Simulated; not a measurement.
# ZrO2: the effect of functional

Crystal: ZrO2.

```xyz
3
Lattice="0.0000 2.5950 2.5950 2.5950 0.0000 2.5950 2.5950 2.5950 0.0000" Properties=species:S:1:pos:R:3 pbc="T T T"
Zr    0.0000    0.0000    0.0000
O     3.8925    3.8925    3.8925
O     1.2975    1.2975    1.2975
```

Measurements of this composition are mostly on another form, of space group No. 14.

The cell isn't the ideal one: volume scaled by 1.06.

Alike in all runs:

```yaml
Program: an electronic-structure code
Task: single point
Potentials_or_basis: all-electron LAPW, scalar-relativistic
Basis_error_allowed: 0.002 eV/atom
k_mesh: 9 × 9 × 9
Occupations: fermi-dirac, width 0.05 eV
Spin: no spin polarisation
```

Question: One run gave: gap on the mesh 3.18 eV; pressure -16.0 GPa. Which functional did it use?
A. r2SCAN
B. LDA
C. PBEsol

Answer: C.

```tsv
functional	cutoff	gap on the mesh (eV)	pressure (GPa)
LDA	278 eV (chosen from the basis error)	3.14	-21.2
PBEsol	279 eV (chosen from the basis error)	3.18	-16.0
r2SCAN	279 eV (chosen from the basis error)	3.75	-13.5
```

Caveats: an odd mesh through Γ misses points on the zone boundary, where band edges often lie.

Wall times with 3 atoms in the input: LDA single point, 6.8 s; PBEsol single point, 7.2 s; r2SCAN single point, 9.4 s. They ran on 2 threads of Intel Xeon Platinum 8375C (Ice Lake). This isn't a like-for-like benchmark. The hosts were shared, and the program was a development build.
